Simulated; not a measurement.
**NiO$_{2}$: strain energy, fitted**

NiO$_{2}$, C2/m, a = 4.863 Å, b = 2.808 Å, c = 4.784 Å, β = 109.6°. The structure is a COD entry; whether it is the stable form wasn't checked. The program: PBE+U+D3(BJ), PAW, 420 eV, Γ-centred 6×10×6 mesh on 6 atoms, Gaussian smearing 0.02 eV; U_eff Ni 6.20 eV; no spin polarisation. Series: biaxial strain in the a-b plane, c and atoms relaxed; x is the strain in per cent. y is the free energy over the unstrained cell, V0 = 10.252 Å³/atom.

| x (%) | y (meV/atom) |
| --- | --- |
| -4.5 | ? |
| -3.0 | 23.22 |
| -1.5 | 5.60 |
| 0.0 | 0.00 |
| 1.5 | 5.32 |
| 3.0 | 20.75 |

Q: Fit y = c2 x² + c3 x³ to the other rows, turn c2 into a modulus, and predict the missing energy.

A: Least squares on the rows shown. y = 2.4418 x² − 0.045675 x³. In eV per unit strain² c2 is 24.42; M is the biaxial modulus (E = M V0 ε²): 24.42 × 160.2 / (10.252) = 382 GPa. At x = -4.5 the fit asked for gives 53.61 meV/atom. The run gave 53.88 meV/atom, so the fit is 0.27 meV/atom too low, 0.5 % of the span of the series, against an rms of 0.03 meV/atom on the fitted rows. The row lies outside the fitted range. With a term in x⁴ added, a fit to the same known rows predicts 54.17 meV/atom, which misses by about as much or more on the other side: the known rows don't fix the higher terms.

1 further run of this set didn't finish or converge.

Time and hardware: 12 of the runs behind this (inputs of 6 atoms) took 23 s to 2.7 min of wall time each (median 60 s), on one thread of Intel Xeon Platinum 8488C (Sapphire Rapids). For example: PBE+U+D3(BJ) single point, 23 s; PBE+U+D3(BJ) cell relaxation (5 runs), 2.2 to 2.7 min each. This isn't a like-for-like benchmark. The hosts were shared, so the times are rough. The program was a development build.
